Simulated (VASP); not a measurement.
Here is a VASP 6.6.1 calculation.

POSCAR

```
VRu
1.0
    2.9900000000      0.0000000000      0.0000000000
    0.0000000000      2.9900000000      0.0000000000
    0.0000000000      0.0000000000      2.9900000000
Ru V
1 1
Direct
    0.0000000000      0.0000000000      0.0000000000
    0.5000000000      0.5000000000      0.5000000000
```

File INCAR.step1:

```
SYSTEM = VRu
PREC = Accurate
ENCUT = 520
EDIFF = 1E-7
ISMEAR = -1
SIGMA = 0.05
LREAL = .False.
LASPH = .True.
NELM = 120
ALGO = Normal
ISIF = 2
LWAVE = .False.
LCHARG = .True.
ISPIN = 2
MAGMOM = 1 2
LORBIT = 11
LMAXMIX = 4
GGA = RE
NBANDS = 24
```

KPOINTS.step1

```
Automatic mesh
0
Gamma
  7 7 7
  0 0 0
```

The input INCAR.step2:

```
SYSTEM = VRu
PREC = Accurate
ENCUT = 520
EDIFF = 1E-7
ISMEAR = 0
SIGMA = 0.05
LREAL = .False.
LASPH = .True.
NELM = 120
ALGO = Normal
ISIF = 2
LWAVE = .False.
LCHARG = .False.
ISPIN = 2
MAGMOM = 1 2
LORBIT = 11
LMAXMIX = 4
GGA = RE
NBANDS = 24
ICHARG = 11
```

File KPOINTS.step2:

```
path GXMGRX,MR
15
line-mode
reciprocal
 0.0000000000  0.0000000000  0.0000000000  G
 0.0000000000  0.5000000000  0.0000000000  X

 0.0000000000  0.5000000000  0.0000000000  X
 0.5000000000  0.5000000000  0.0000000000  M

 0.5000000000  0.5000000000  0.0000000000  M
 0.0000000000  0.0000000000  0.0000000000  G

 0.0000000000  0.0000000000  0.0000000000  G
 0.5000000000  0.5000000000  0.5000000000  R

 0.5000000000  0.5000000000  0.5000000000  R
 0.0000000000  0.5000000000  0.0000000000  X

 0.5000000000  0.5000000000  0.0000000000  M
 0.5000000000  0.5000000000  0.5000000000  R
```

Potentials or basis: VASP PAW PBE potentials, release 64 (Ru_pv, V_sv).

The run is started by

```bash
$ cat potpaw_PBE.64/Ru_pv/POTCAR potpaw_PBE.64/V_sv/POTCAR > POTCAR
$ cp INCAR.step1 INCAR
$ cp KPOINTS.step1 KPOINTS
$ mpirun -np 1 vasp_std > vasp.out
$ cp INCAR.step2 INCAR
$ cp KPOINTS.step2 KPOINTS
$ mpirun -np 1 vasp_std > vasp.out
```

Problem. Predict the net moment.

Solution. 0.00 μB per cell.

Problem. Estimate the band gap along the path.

Solution. None (metal or under the smearing width).

Levels at the corners of the path, in eV from the Fermi level:
Spin up:
```
point  band 11  band 12  band 13  band 14  band 15  band 16
    Γ    -2.11    -2.11    -2.11     0.66     0.66     2.23
    X    -2.28    -2.28    -1.85    -0.90    -0.39    -0.39
    X    -2.28    -2.28    -1.85    -0.90    -0.39    -0.39
    M    -3.79     0.23     0.34     0.84     0.84     0.88
    M    -3.79     0.23     0.34     0.84     0.84     0.88
    Γ    -2.11    -2.11    -2.11     0.66     0.66     2.23
    Γ    -2.11    -2.11    -2.11     0.66     0.66     2.23
    R    -2.17    -2.17    -2.17     0.32     0.32     1.60
    R    -2.17    -2.17    -2.17     0.32     0.32     1.60
    X    -2.28    -2.28    -1.85    -0.90    -0.39    -0.39
    M    -3.79     0.23     0.34     0.84     0.84     0.88
    R    -2.17    -2.17    -2.17     0.32     0.32     1.60
```
Spin down:
```tsv
point	band 9	band 10	band 11	band 12	band 13	band 14	band 15	band 16	band 17	band 18
Γ	-5.72	-5.72	-2.11	-2.11	-2.11	0.66	0.66	2.23	2.23	2.23
X	-4.02	-3.82	-2.28	-2.28	-1.85	-0.90	-0.39	-0.39	0.65	1.75
X	-4.02	-3.82	-2.28	-2.28	-1.85	-0.90	-0.39	-0.39	0.65	1.75
M	-5.45	-3.79	-3.79	0.23	0.34	0.84	0.84	0.88	1.54	2.70
M	-5.45	-3.79	-3.79	0.23	0.34	0.84	0.84	0.88	1.54	2.70
Γ	-5.72	-5.72	-2.11	-2.11	-2.11	0.66	0.66	2.23	2.23	2.23
Γ	-5.72	-5.72	-2.11	-2.11	-2.11	0.66	0.66	2.23	2.23	2.23
R	-4.25	-4.25	-2.17	-2.17	-2.17	0.32	0.32	1.60	1.60	9.53
R	-4.25	-4.25	-2.17	-2.17	-2.17	0.32	0.32	1.60	1.60	9.53
X	-4.02	-3.82	-2.28	-2.28	-1.85	-0.90	-0.39	-0.39	0.65	1.75
M	-5.45	-3.79	-3.79	0.23	0.34	0.84	0.84	0.88	1.54	2.70
R	-4.25	-4.25	-2.17	-2.17	-2.17	0.32	0.32	1.60	1.60	9.53
```

Caveat: the log is that of the step along the path at fixed density, whose energy, stress, charges and moments have no meaning.

The revPBE band structure behind this (2 atoms in its input) took 30 s of wall time on one MPI rank of Intel Xeon 6975P-C (Granite Rapids). The host was shared, so the time is rough.
